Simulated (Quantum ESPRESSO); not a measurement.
# TaAu in Quantum ESPRESSO: further runs, part 2 of 2

Quantum ESPRESSO 7.5. The steps go on from the part before.

## 4. Work function, PBE

Input file pw.in:

```
&CONTROL
  calculation = 'scf'
  prefix = 'pwscf'
  outdir = './tmp'
  pseudo_dir = './pseudo'
  tprnfor = .true.
  disk_io = 'low'
  tefield = .true.
  dipfield = .true.
/
&SYSTEM
  ibrav = 0
  celldm(1) = 8
  nat = 6
  ntyp = 2
  ecutwfc = 76
  nbnd = 62
  occupations = 'smearing'
  smearing = 'fd'
  degauss = 0.00367493
  edir = 3
  emaxpos = 0.9802
  eopreg = 0.0396
  eamp = 0
/
&ELECTRONS
  conv_thr = 6d-09
  electron_maxstep = 150
  mixing_beta = 0.3
  mixing_mode = 'local-TF'
/
ATOMIC_SPECIES
Ta   180.9479 Ta.upf
Au   196.9666 Au.upf
CELL_PARAMETERS alat
  0.6882483976937   0.0000000000000   0.0000000000000
  0.0000000000000   0.6882483976937   0.0000000000000
  0.0000000000000   0.0000000000000   5.9636546793367
ATOMIC_POSITIONS crystal
Ta     0.5000000000    0.5000000000    0.2970692196
Au     0.0000000000    0.0000000000    0.3782415318
Ta     0.5000000000    0.5000000000    0.4594138439
Au     0.0000000000    0.0000000000    0.5405861561
Ta     0.5000000000    0.5000000000    0.6217584682
Au     0.0000000000    0.0000000000    0.7029307804
K_POINTS automatic
7 7 1 0 0 0
```

Input file pp_density.in:

```
&INPUTPP
  prefix = 'pwscf'
  outdir = './tmp'
  filplot = 'density.dat'
  plot_num = 0
/
&PLOT
  nfile = 1
  filepp(1) = 'density.dat'
  iflag = 3
  output_format = 6
  fileout = 'density.cube'
/
```

Input file pp_potential.in:

```
&INPUTPP
  prefix = 'pwscf'
  outdir = './tmp'
  filplot = 'potential.dat'
  plot_num = 11
/
&PLOT
  nfile = 1
  filepp(1) = 'potential.dat'
  iflag = 3
  output_format = 6
  fileout = 'potential.cube'
/
```

Input file pp_elf.in:

```
&INPUTPP
  prefix = 'pwscf'
  outdir = './tmp'
  filplot = 'elf.dat'
  plot_num = 8
/
&PLOT
  nfile = 1
  filepp(1) = 'elf.dat'
  iflag = 3
  output_format = 6
  fileout = 'elf.cube'
/
```

Potentials or basis: PseudoDojo 0.4.1 SR PBE standard.

On the command line:

```sh
> OMP_NUM_THREADS=1 mpirun -n 2 pw.x -nk 2 -in pw.in > pw.out
> OMP_NUM_THREADS=1 mpirun -n 1 pp.x -in pp_density.in > pp_density.out
> OMP_NUM_THREADS=1 mpirun -n 1 pp.x -in pp_potential.in > pp_potential.out
> OMP_NUM_THREADS=1 mpirun -n 1 pp.x -in pp_elf.in > pp_elf.out
```

pw.out:

```text
This program is part of the open-source Quantum ESPRESSO suite
     for quantum simulation of materials; please cite
         "P. Giannozzi et al., J. Phys.:Condens. Matter 21 395502 (2009);
         "P. Giannozzi et al., J. Phys.:Condens. Matter 29 465901 (2017);
         "P. Giannozzi et al., J. Chem. Phys. 152 154105 (2020);
     in publications or presentations arising from this work. More details at

     Presently no symmetry can be used with electric field

     K-points division:     npool     =       2
     Subspace diagonalization in iterative solution of the eigenvalue problem:
     a serial algorithm will be used

     G-vector sticks info
     --------------------
     sticks:   dense  smooth     PW     G-vecs:    dense   smooth      PW
     Sum         741     741    213               129589   129589   20331

     Using Slab Decomposition

     bravais-lattice index     =            0
     lattice parameter (alat)  =       8.0000  a.u.
     unit-cell volume          =    1446.3482 (a.u.)^3
     number of atoms/cell      =            6
     number of atomic types    =            2
     number of electrons       =        96.00
     number of Kohn-Sham states=           62
     kinetic-energy cutoff     =      76.0000  Ry
     charge density cutoff     =     304.0000  Ry
     scf convergence threshold =      6.0E-09
     mixing beta               =       0.3000
     number of iterations used =            8  local-TF  mixing
     Exchange-correlation= PBE
                           (   1   4   3   4   0   0   0)

     celldm(1)=   8.000000  celldm(2)=   0.000000  celldm(3)=   0.000000
     celldm(4)=   0.000000  celldm(5)=   0.000000  celldm(6)=   0.000000

     crystal axes: (cart. coord. in units of alat)
               a(1) = (   0.688248   0.000000   0.000000 )
               a(2) = (   0.000000   0.688248   0.000000 )
               a(3) = (   0.000000   0.000000   5.963655 )

     reciprocal axes: (cart. coord. in units 2 pi/alat)
               b(1) = (  1.452964  0.000000  0.000000 )
               b(2) = (  0.000000  1.452964  0.000000 )
               b(3) = (  0.000000  0.000000  0.167682 )

     PseudoPot. # 1 for Ta read from file:
     Ta.upf
     Pseudo is Norm-conserving + core correction, Zval = 13.0
     Generated using ONCVPSP code by D. R. Hamann
     Using radial grid of 1450 points,  8 beta functions with:
                l(1) =   0
                l(2) =   0
                l(3) =   1
                l(4) =   1
                l(5) =   2
                l(6) =   2
                l(7) =   3
                l(8) =   3

     PseudoPot. # 2 for Au read from file:
     Au.upf
     Pseudo is Norm-conserving + core correction, Zval = 19.0
     Generated using ONCVPSP code by D. R. Hamann
     Using radial grid of 1356 points,  7 beta functions with:
                l(1) =   0
                l(2) =   0
                l(3) =   1
                l(4) =   1
                l(5) =   2
                l(6) =   2
                l(7) =   3

     atomic species   valence    mass     pseudopotential
     Ta               13.00   180.94790     Ta( 1.00)
     Au               19.00   196.96660     Au( 1.00)

     No symmetry found

   Cartesian axes

     site n.     atom                  positions (alat units)
         1        Ta     tau(   1) = (   0.3441242   0.3441242   1.7716182  )
         2        Au     tau(   2) = (   0.0000000   0.0000000   2.2557019  )
         3        Ta     tau(   3) = (   0.3441242   0.3441242   2.7397855  )
         4        Au     tau(   4) = (   0.0000000   0.0000000   3.2238692  )
         5        Ta     tau(   5) = (   0.3441242   0.3441242   3.7079528  )
         6        Au     tau(   6) = (   0.0000000   0.0000000   4.1920364  )

     number of k points=    25  Fermi-Dirac smearing, width (Ry)=  0.0037
                       cart. coord. in units 2pi/alat
        k(    1) = (   0.0000000   0.0000000   0.0000000), wk =   0.0408163
        k(    2) = (   0.0000000   0.2075663   0.0000000), wk =   0.0816327
        k(    3) = (   0.0000000   0.4151325   0.0000000), wk =   0.0816327
        k(    4) = (   0.0000000   0.6226988   0.0000000), wk =   0.0816327
        k(    5) = (   0.2075663   0.0000000   0.0000000), wk =   0.0816327
        k(    6) = (   0.2075663   0.2075663   0.0000000), wk =   0.0816327
[... 17 lines left out ...]
        k(   24) = (   0.6226988  -0.4151325   0.0000000), wk =   0.0816327
        k(   25) = (   0.6226988  -0.2075663   0.0000000), wk =   0.0816327

     Dense  grid:   129589 G-vectors     FFT dimensions: (  32,  32, 270)

     Initial potential from superposition of free atoms

     starting charge      95.9969, renormalised to      96.0000

     negative rho (up, down):  8.545E-06 0.000E+00

     Adding external electric field

     Computed dipole along edir(3) :
        Dipole               -0.0058 Ry au,         -0.0147 Debye
        Dipole field         -0.0001 Ry au,

        Potential amp.        0.0046 Ry
        Total length         45.8200 bohr

     Starting wfcs are   60 randomized atomic wfcs +    2 random wfcs

     Self-consistent Calculation

     iteration #  1     ecut=    76.00 Ry     beta= 0.30
     Davidson diagonalization with overlap
     ethr =  1.00E-02,  avg # of iterations =  4.4

     negative rho (up, down):  1.487E-05 0.000E+00

     Adding external electric field

     Computed dipole along edir(3) :
        Dipole                0.0057 Ry au,          0.0146 Debye
        Dipole field          0.0000 Ry au,

        Potential amp.       -0.0046 Ry
        Total length         45.8200 bohr

     total energy              =   -1279.75746055 Ry
     estimated scf accuracy    <       3.52465509 Ry
[... 313 lines left out ...]
     iteration # 21     ecut=    76.00 Ry     beta= 0.30
     Davidson diagonalization with overlap
     ethr =  1.66E-11,  avg # of iterations =  1.2

     Adding external electric field

     Computed dipole along edir(3) :
        Dipole                0.0329 Ry au,          0.0837 Debye
        Dipole field          0.0003 Ry au,

        Potential amp.       -0.0262 Ry
        Total length         45.8200 bohr

     End of self-consistent calculation

          k = 0.0000 0.0000 0.0000 ( 16253 PWs)   bands (ev):

   -98.8003 -98.7812 -98.3925 -60.6891 -60.5308 -60.4869 -50.1665 -50.1641
   -50.0505 -50.0505 -50.0259 -50.0259 -49.7438 -49.6721 -49.6721 -27.3313
   -27.2091 -27.1659 -26.7330 -26.7330 -26.5156 -26.5156 -26.5130 -26.5130
    -1.7390  -0.9466   0.0908   0.9014   1.0319   1.1689   1.2542   1.5526
     1.6647   3.1805   3.1805   3.3348   3.3348   3.5527   3.8425   3.8425
     4.2031   4.2354   4.6297   5.0982   5.4752   5.7338   6.0250   6.5916
     7.4546   8.1243   8.5630   8.9927   9.8287   9.8287  10.4174  10.4174
    11.0905  11.0905  11.9105  12.0876  12.3160  12.4511

          k = 0.0000 0.2076 0.0000 ( 16189 PWs)   bands (ev):

   -98.7996 -98.7806 -98.3919 -60.6817 -60.5236 -60.4795 -50.1649 -50.1625
   -50.0698 -50.0490 -50.0452 -50.0244 -49.7422 -49.6913 -49.6706 -27.3169
   -27.1952 -27.1520 -26.8644 -26.7218 -26.6444 -26.6438 -26.5048 -26.5019
    -1.2553  -0.5264   0.4305   1.1073   1.3419   1.3837   1.5322   1.7721
     1.9109   2.8876   3.0527   3.2407   3.3361   3.4172   3.8343   3.8532
     3.9496   3.9973   4.4007   5.2323   5.9716   6.1529   6.2745   6.7786
     7.6207   8.0223   8.2190   8.4984   9.8902  10.1100  10.4925  10.9260
    10.9813  11.4763  11.7212  11.8406  11.9550  12.5104
[... 234 lines left out ...]
   -98.7950 -98.7759 -98.3873 -60.6281 -60.4709 -60.4260 -50.1528 -50.1504
   -50.1417 -50.1172 -50.1045 -50.0800 -49.7632 -49.7304 -49.7261 -27.3202
   -27.2149 -27.0994 -27.0985 -27.0911 -27.0780 -27.0513 -26.8576 -26.8544
     1.1724   1.3712   1.5576   1.6912   1.7799   1.8573   2.1282   2.1650
     2.3216   2.3427   2.6677   3.0047   3.2505   3.3169   3.7919   5.0347
     5.2243   5.4188   5.9049   6.4921   6.8882   7.2088   7.4057   8.1078
     8.6003   8.9748   9.1945   9.2922   9.7850  10.2333  10.5015  10.8100
    11.6942  12.4993  13.0542  13.2190  13.7929  13.9817

          k = 0.6227-0.2076 0.0000 ( 16168 PWs)   bands (ev):

   -98.7964 -98.7773 -98.3887 -60.6445 -60.4870 -60.4423 -50.1567 -50.1542
   -50.1456 -50.1211 -50.0619 -50.0373 -49.7671 -49.7341 -49.6836 -27.3558
   -27.2447 -27.1354 -27.1272 -27.1243 -27.0814 -26.8026 -26.5845 -26.5826
     1.0385   1.1331   1.3559   1.4576   1.9034   2.0789   2.2348   2.3861
     2.4906   2.5981   2.8869   2.9162   3.0319   3.1715   3.6428   4.3053
     4.7959   5.5705   6.1347   6.2522   6.4978   6.8627   7.2144   7.3837
     7.3940   7.5420   7.6178   9.2294   9.4683  10.0229  10.5779  10.6303
    10.8077  11.1757  11.8090  12.6190  13.7204  14.1584

     the Fermi energy is     7.6127 ev

!    total energy              =   -1279.68106965 Ry
     estimated scf accuracy    <          2.9E-10 Ry
     smearing contrib. (-TS)   =      -0.00351144 Ry
     internal energy E=F+TS    =   -1279.67755821 Ry

     The total energy is F=E-TS. E is the sum of the following terms:
     one-electron contribution =   -8473.19507028 Ry
     hartree contribution      =    4243.32084905 Ry
     xc contribution           =    -244.78665145 Ry
     ewald contribution        =    3194.98330505 Ry
     electric field correction =       0.00000943 Ry

     convergence has been achieved in  21 iterations

     Forces acting on atoms (cartesian axes, Ry/au):

     atom    1 type  1   force =     0.00000001    0.00000001   -0.00108845
     atom    2 type  2   force =    -0.00000000    0.00000001   -0.00236281
     atom    3 type  1   force =    -0.00000000   -0.00000000   -0.00159097
     atom    4 type  2   force =     0.00000000   -0.00000001    0.00553361
     atom    5 type  1   force =     0.00000000    0.00000000    0.01308816
     atom    6 type  2   force =    -0.00000001   -0.00000000   -0.01357954

     Total force =     0.019890     Total SCF correction =     0.000126

=------------------------------------------------------------------------------=
   JOB DONE.
=------------------------------------------------------------------------------=
```

Hardware: 2 MPI ranks of AMD EPYC 7R43 (Zen 3), shared host.

What came out:

| Quantity | Value |
| --- | --- |
| Free energy | -17410.9479 eV |
| Largest force | 0.349 eV/Å |
| Band gap on the k mesh | none (metal or under the smearing width) |
| Dipole across the slab | 0.08 D |
| Work function of the upper face | 4.39 eV |
| Work function of the lower face | 4.76 eV |

Forces in eV/Å, atoms in the order of the input:
```
Ta   0.000  0.000 -0.028
Au   0.000  0.000 -0.061
Ta   0.000  0.000 -0.041
Au   0.000  0.000  0.142
Ta   0.000  0.000  0.337
Au   0.000  0.000 -0.349
```

Levels at points of the mesh, in eV from the Fermi level:
```tsv
k point	band 45	band 46	band 47	band 48	band 49	band 50	band 51	band 52
(0.00, 0.00, 0.00)	-2.14	-1.88	-1.59	-1.02	-0.16	0.51	0.95	1.38
```

Caveat: the k mesh is coarse. Spin-orbit coupling is left out, which matters for the levels of Au, Ta.

## 5. The runs side by side

```csv
smearing,gap on the mesh (eV),largest force (eV/Å),work function (eV)
fermi-dirac 0.01 eV,none,0.32,4.41
fermi-dirac 0.025 eV,none,0.33,4.41
fermi-dirac 0.05 eV,none,0.35,4.39
```

Alike in all rows: task work function; level PBE; potentials or basis PseudoDojo 0.4.1 SR PBE standard; no spin polarisation; cell as given; k mesh 7 × 7 × 1; cutoff (eV) 1034.

Every run on the cell as given and a fine mesh finds a metal.

Total energies depend on the potentials used, so only differences within one code and one set of settings carry meaning.
